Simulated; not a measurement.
Relaxing Si₃Ru₂

Level of theory: DFT PBE, scalar-relativistic, plane waves, PAW. Cutoff 420 eV, Γ-centred k mesh, Gaussian smearing, no spin polarisation in the final step.

The start is a database structure of Si₃Ru₂, space group Pbcn (No. 60).

```
CELL_PARAMETERS angstrom
11.09096 0.00000 0.00000
0.00000 8.95126 0.00000
0.00000 0.00000 5.54270
ATOMIC_POSITIONS crystal
Si 0.36795 0.10379 0.60366
Si 0.13205 0.39621 0.10366
Si 0.63205 0.10379 0.89634
Si 0.86795 0.39621 0.39634
Si 0.63205 0.89621 0.39634
Si 0.86795 0.60379 0.89634
Si 0.36795 0.89621 0.10366
Si 0.13205 0.60379 0.60366
Si 0.17970 0.06283 0.91323
Si 0.32030 0.43717 0.41323
Si 0.82030 0.06283 0.58677
Si 0.67970 0.43717 0.08677
Si 0.82030 0.93717 0.08677
Si 0.67970 0.56283 0.58677
Si 0.17970 0.93717 0.41323
Si 0.32030 0.56283 0.91323
Si 0.42588 0.70559 0.55818
Si 0.07412 0.79441 0.05818
Si 0.57412 0.70559 0.94182
Si 0.92588 0.79441 0.44182
Si 0.57412 0.29441 0.44182
Si 0.92588 0.20559 0.94182
Si 0.42588 0.29441 0.05818
Si 0.07412 0.20559 0.55818
Ru 0.50000 0.92382 0.75000
Ru 0.00000 0.57618 0.25000
Ru 0.50000 0.07618 0.25000
Ru 0.00000 0.42382 0.75000
Ru 0.50000 0.46011 0.75000
Ru 0.00000 0.03989 0.25000
Ru 0.50000 0.53989 0.25000
Ru 0.00000 0.96011 0.75000
Ru 0.25442 0.31223 0.76305
Ru 0.24558 0.18777 0.26305
Ru 0.74558 0.31223 0.73695
Ru 0.75442 0.18777 0.23695
Ru 0.74558 0.68777 0.23695
Ru 0.75442 0.81223 0.73695
Ru 0.25442 0.68777 0.26305
Ru 0.24558 0.81223 0.76305
```

Steps on the 4×4×6 mesh (40 atoms). 3 of 6 steps are shown, and the free energy counts from the last. Trial steps that were taken back and renewals of the plane-wave basis can be among the rows.

```csv
step,ΔF (meV/atom),V (Å³/atom),P (GPa),largest force component (eV/Å)
1,2.7,13.76,3.21,0.135
2,0.2,13.97,-0.33,0.099
6,0.0,13.95,-0.01,0.005
```

A final relaxation ran on a 4×4×6 mesh. The relaxed crystal, Pbcn (No. 60):

```cif
data_structure
_symmetry_space_group_name_H-M 'Pbcn'
_symmetry_Int_Tables_number 60
_cell_length_a 11.1302
_cell_length_b 9.0050
_cell_length_c 5.5667
_cell_angle_alpha 90.000
_cell_angle_beta 90.000
_cell_angle_gamma 90.000
_cell_volume 557.94
loop_
_atom_site_label
_atom_site_type_symbol
_atom_site_symmetry_multiplicity
_atom_site_Wyckoff_symbol
_atom_site_fract_x
_atom_site_fract_y
_atom_site_fract_z
_atom_site_occupancy
Si1 Si 8 d 0.36921 0.10641 0.60459 1
Si2 Si 8 d 0.18008 0.06311 0.91215 1
Si3 Si 8 d 0.42652 0.70719 0.55583 1
Ru1 Ru 4 c 0.50000 0.92492 0.75000 1
Ru2 Ru 4 c 0.50000 0.45935 0.75000 1
Ru3 Ru 8 d 0.25412 0.31258 0.76295 1
```

```json
{"Volume per atom": "13.95 Å³", "Density": "6.82 g/cm³", "Energy over the elements": "-0.618 eV/atom", "Gap on the 4×4×6 mesh": "0.55 eV"}
```

The zero of energy is the elements' standard structures at the same level; no fitted shifts are applied.

The final run used a 4×4×6 mesh on its 40-atom cell and 0.02 eV smearing.

Symmetry constrained the relaxation, so the result can be a saddle point.

Cost: 2 runs of about 45 core-minutes in all, on Arm Neoverse V1 (shared hosts).